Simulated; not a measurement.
## In₃GaN₄: a vibration from a frozen displacement

All numbers below come from DFT PBE, scalar-relativistic, plane waves, PAW. Settings: plane waves to 420 eV, k-mesh 12×12×4 (Γ-centred), Gaussian smearing 0.15 eV. No spin polarisation. Energies are free energies at this smearing, counted from the undisturbed cell; pressure is positive in compression.

Reference structure (relaxed at this level; it needn't be the usual structure):

```
In Ga N
1.0
     3.49063    0.00000    0.00000
    -1.74531    3.02297    0.00000
     0.00000    0.00000   11.36560
In Ga N
3 1 4
Cartesian
  -1.7453 3.0230 8.5187
  0.0000 2.0153 0.0996
  0.0000 2.0153 5.5702
  -1.7453 3.0230 2.8027
  -1.7453 3.0230 0.8505
  -1.7453 3.0230 6.3394
  0.0000 2.0153 3.3671
  0.0000 2.0153 9.2853
```

Atom 7 (N) is moved by x along the Cartesian unit vector (0.000, -0.625, -0.781); the cell and all other atoms stay fixed. The cell's volume is 119.93 Å³; the moved atoms weigh 14.007 u together and the others 456.198 u.

| x (Å) | ΔE (meV/cell) | total force on the moved atoms along the move (eV/Å) | pressure (GPa) |
| --- | --- | --- | --- |
| -0.3000 | 507.88 | 3.5389 | 1.9663 |
| -0.2250 | 279.79 | 2.5577 | 1.2048 |
| -0.1500 | 122.28 | 1.6540 | 0.6253 |
| -0.0750 | 30.21 | 0.8092 | 0.2219 |
| 0.0000 | 0.00 | 0.0002 | -0.0064 |
| 0.0750 | 29.94 | -0.7993 | -0.0558 |
| 0.1500 | 120.37 | -1.6182 | 0.0838 |
| 0.2250 | 273.91 | -2.4869 | 0.4279 |
| 0.2625 | 375.76 | -2.9494 | 0.6826 |
| 0.3000 | 495.40 | -3.4355 | 0.9960 |

Question: What frequency belongs to this motion?

Answer: The force constant is k = −dF/dx = 10.723 eV/Å², from the parabola through x = -0.0750, 0 and 0.0750. In every cell the moved atoms swing against the rest, so the mass is μ = m₁m₂/(m₁ + m₂) = 13.590 u, and ν̃ = 521.5 cm⁻¹ × √(|k|/μ) = 463 cm⁻¹. The pattern needn't be a normal mode: ν̃² is then a weighted mean of the squared nonzero frequencies at the zone centre of this cell, so it lies between the lowest and the highest of them.

Question: How far does the harmonic law reach?

Answer: At x = -0.300 Å, kx²/2 = 482.54 meV against the computed 507.88 meV (+5.3 %): the well is still close to harmonic there.

In a metal these slopes depend on the k mesh and the smearing.

Cost: 10 runs of about 11 core-minutes in all, on Intel Xeon Platinum 8259CL (Skylake/Cascade Lake) (shared hosts).